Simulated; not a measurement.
# Ti2GeC (P6_3/mmc): a series of runs, part 2 of 2

Earlier steps stand in the parts before.

### 5 Relaxation of cell and atoms, RPBE

input.yaml reads:

```yaml
crystal:
  lattice:
    - [3.0872933698, 0.0, 0.0]
    - [-1.5436466849, 2.6736744872, 0.0]
    - [0.0, 0.0, 12.91561085]
  atoms:
    - { symbol: Ge, position: [0.3333333333, 0.6666666667, 0.75] }
    - { symbol: Ge, position: [0.6666666667, 0.3333333333, 0.25] }
    - { symbol: Ti, position: [0.6666666667, 0.3333333333, 0.91065908] }
    - { symbol: Ti, position: [0.3333333333, 0.6666666667, 0.08934092] }
    - { symbol: Ti, position: [0.3333333333, 0.6666666667, 0.41065908] }
    - { symbol: Ti, position: [0.6666666667, 0.3333333333, 0.58934092] }
    - { symbol: C, position: [0.0, 0.0, 0.0] }
    - { symbol: C, position: [0.0, 0.0, 0.5] }
hamiltonian:
  xc: rpbe
  pseudopotentials: { kind: paw }
kpoints:
  mp_grid: { grid: [10, 10, 2] }
scf:
  occupations: { method: fermi_dirac, width: 0.05 }
output:
  forces: true
  stress: true
  eigenvalues: true
  write_density: true
  write_potential: true
  elf: true
  volumetric_format: npy
relax:
  f_tol: 0.01
  max_steps: 40
  cell: { stress_tol: 0.05 }
```

Potentials or basis: built-in PAW.

Run with:

```bash
$ dft run input.yaml --threads 4 --pin off --max-ram 11264MiB --backend cpu --events-out ev --progress --plain --runs-dir out
```

Output:

```text
Warning: RAYON_NUM_THREADS=4 ignored (pool sized by the plan → 4); use --threads N
Engine: dft, aarch64-unknown-linux-gnu
Pseudopotentials: kind: paw
Pseudopotential: Ge, paw, valence charge 14, recommended cutoff 420 eV (normal), Ge.paw
Pseudopotential: Ti, paw, valence charge 12, recommended cutoff 420 eV (normal), Ti.paw
Pseudopotential: C, paw, valence charge 4, recommended cutoff 420 eV (normal), C.paw
Functional definition: RPBE
  parameter kappa = 0.804
  parameter beta = 0.06672455060314922
  exchange = rpbe_x(kappa = kappa, mu = beta*pi^2/3)
[... 137 lines left out ...]
  k-point 1: bands = ["-43.2750", "-43.2750", "-43.2147", "-43.2147", "-19.6909", "-19.6909", "-19.3559", "-19.3559", "-19.3061", "-19.3061", "-19.3061", "-19.3061", "-19.2612", "-19.2612", "-19.2612", "-19.2612", "-10.7123", "-10.7123", "-10.7123", "-10.7123", "-10.5847", "-10.5847", "-10.5847", "-10.5847", "-10.5815", "-10.5815", "1.9692", "1.9692", "3.1929", "3.1929", "8.3393", "8.3393", "11.1880", "11.1880", "11.2067", "11.2067", "11.2067", "11.2067", "14.0742", "14.0742", "14.2999", "14.2999", "14.2999", "14.2999", "15.0786", "15.0786", "15.0786", "15.0786", "15.9658", "15.9658", "15.9658"]
  k-point 2: bands = ["-43.2701", "-43.2699", "-43.2124", "-43.2122", "-19.6852", "-19.6792", "-19.3789", "-19.3737", "-19.3199", "-19.3182", "-19.3169", "-19.3169", "-19.2865", "-19.2860", "-19.2641", "-19.2640", "-10.7133", "-10.7133", "-10.7064", "-10.7063", "-10.5878", "-10.5877", "-10.5854", "-10.5854", "-10.5779", "-10.5778", "1.9727", "2.4566", "2.8835", "3.6327", "8.0593", "9.2490", "10.1047", "10.9505", "11.2200", "11.2483", "11.3605", "11.8235", "13.8055", "13.9485", "14.0391", "14.3109", "14.3801", "14.4456", "14.5934", "14.8759", "15.0899", "15.1493", "15.9560", "15.9681", "16.0781"]
  k-point 27: bands = ["-43.2058", "-43.2058", "-43.1981", "-43.1981", "-19.6089", "-19.6089", "-19.5786", "-19.5786", "-19.5491", "-19.5491", "-19.4308", "-19.4308", "-19.3753", "-19.3753", "-19.3586", "-19.3586", "-10.6920", "-10.6920", "-10.6742", "-10.6742", "-10.6091", "-10.6091", "-10.6029", "-10.6029", "-10.5401", "-10.5401", "3.8285", "3.8285", "6.8356", "6.8356", "9.4471", "9.4471", "9.9490", "9.9490", "10.2831", "10.2831", "11.0360", "11.0360", "11.4371", "11.4371", "11.7109", "11.7109", "13.8184", "13.8184", "14.6280", "14.6280", "15.7709", "15.7709", "16.0558", "16.0558", "16.2866"]
--- Relaxed structure (5 steps of the walk, 5 accepted, 1 SCFs on fresh bases) ---
  F+E_penalty+E_count = -19128.34732374 eV   max|allowed force component| = 4.786e-3 eV/Å   (the final SCF, on the basis selected at the relaxed cell)
  cell:  # Å, volume = 109.9551 Å³
    - [3.109046378048219, 5.348281205793564e-33, -1.3729373636830506e-18]
    - [-1.5545231890241096, 2.692513144933755, 6.864686818415249e-19]
    - [-5.743647456427003e-18, -1.661207919714197e-33, 13.135012773031937]
  atoms:
    - { symbol: Ge, position: [0.3333333333333333, 0.6666666666666666, 0.7500000000000001] }
    - { symbol: Ge, position: [0.6666666666666666, 0.3333333333333333, 0.25000000000000006] }
    - { symbol: Ti, position: [0.6666666666666666, 0.3333333333333333, 0.9118820880166898] }
    - { symbol: Ti, position: [0.3333333333333333, 0.6666666666666666, 0.08811791198331044] }
    - { symbol: Ti, position: [0.3333333333333333, 0.6666666666666666, 0.41188208801668963] }
    - { symbol: Ti, position: [0.6666666666666666, 0.3333333333333333, 0.5881179119833105] }
    - { symbol: C, position: [3.187677461377384e-34, -1.2380684738452416e-34, 3.462735145432721e-20] }
    - { symbol: C, position: [7.703719777548943e-34, -1.4181511609500037e-34, 0.5000000000000001] }
```

rho_z.tsv:

```text
# z_ang	rho[e/angstrom^3]
# format = dft-planar-average/11
# lattice	3.109046378	0.000000000	-0.000000000
# lattice	-1.554523189	2.692513145	0.000000000
# lattice	-0.000000000	-0.000000000	13.135012773
# sites	8
# site	32	-0.000000000	1.795008763	9.851259580
# site	32	1.554523189	0.897504382	3.283753193
# site	22	1.554523189	0.897504382	11.977582874
# site	22	-0.000000000	1.795008763	1.157429899
# site	22	-0.000000000	1.795008763	5.410076487
# site	22	1.554523189	0.897504382	7.724936286
# site	6	0.000000000	-0.000000000	0.000000000
# site	6	-0.000000000	-0.000000000	6.567506387
0.000000	5.557112e-1
0.145945	5.510297e-1
0.291889	5.420815e-1
0.437834	5.647584e-1
0.583778	6.775804e-1
0.729723	8.936097e-1
[... 82 lines left out ...]
12.843124	5.420815e-1
12.989068	5.510297e-1
```

Run time: 16 s. Hardware: 4 threads of Arm Neoverse V2, shared host; peak memory 0.49 GiB.

Results:

```yaml
Free_energy: -19128.3473 eV
Relaxed_volume: 13.74 Å³/atom
Relaxed_cell: a = 3.109 Å, b = 3.109 Å, c = 13.135 Å, α = 90.00°, β = 90.00°, γ = 120.00°
Space_group_after_relaxing_to_0.05_Å: P6_3/mmc (No. 194)
Energy_gained_by_relaxing: 6.9 meV/atom
Ionic_steps: 6
Pressure_after_relaxing: 0.0 GPa
Largest_force_after_relaxing: 0.005 eV/Å
Band_gap_on_the_k_mesh: none (metal or under the smearing width)
```

Forces in eV/Å, atoms in the order of the input:
```
Ge   0.000  0.000  0.000
Ge   0.000  0.000  0.000
Ti   0.000  0.000  0.005
Ti   0.000  0.000 -0.005
Ti   0.000  0.000  0.005
Ti   0.000  0.000 -0.005
C    0.000  0.000  0.000
C    0.000  0.000  0.000
```

The path:
```
step  energy change (eV)  largest force (eV/Å)  volume (Å³)
   1              0.0000                0.0869       106.61
   2             -0.0413                0.1896       111.12
   3             -0.0526                0.0143       109.98
   4             -0.0527                0.0069       109.95
   5             -0.0527                0.0045       109.96
   6             -0.0551                0.0048       109.96
```

Final structure:
```yaml
crystal:
  lattice:
    - [3.10905, 0.00000, 0.00000]
    - [-1.55452, 2.69251, 0.00000]
    - [0.00000, 0.00000, 13.13501]
  atoms:
    - { symbol: Ge, position: [0.33333, 0.66667, 0.75000] }
    - { symbol: Ge, position: [0.66667, 0.33333, 0.25000] }
    - { symbol: Ti, position: [0.66667, 0.33333, 0.91188] }
    - { symbol: Ti, position: [0.33333, 0.66667, 0.08812] }
    - { symbol: Ti, position: [0.33333, 0.66667, 0.41188] }
    - { symbol: Ti, position: [0.66667, 0.33333, 0.58812] }
    - { symbol: C, position: [0.00000, 0.00000, 0.00000] }
    - { symbol: C, position: [0.00000, 0.00000, 0.50000] }
```

Caveat: the plane-wave basis is chosen anew once the cell has moved, so the energies of steps on either side of that aren't comparable; the PAW data sets come from PBE, with cores solved anew for the run's functional, which leaves a small shift of forces and pressure.

### 6 The runs side by side

| level | gap on the mesh (eV) | pressure (GPa) | relaxed volume (Å³/atom) |
| --- | --- | --- | --- |
| LDA | none | 0.0 | 12.69 |
| PBE | none | 0.0 | 13.45 |
| PBEsol | none | 0.0 | 13.02 |
| RPBE | none | 0.0 | 13.74 |

Alike in all rows: task relaxation of cell and atoms; potentials or basis built-in PAW; no spin polarisation; cell relaxed; k mesh 10 × 10 × 2; cutoff (eV) 420; smearing fermi-dirac 0.05 eV.

Caveats: the plane-wave basis is chosen anew once the cell has moved, so the energies of steps on either side of that aren't comparable; the PAW data sets come from PBE, with cores solved anew for the run's functional, which leaves a small shift of forces and pressure (some runs).

Absolute energies hang on the potentials; compare differences alone.
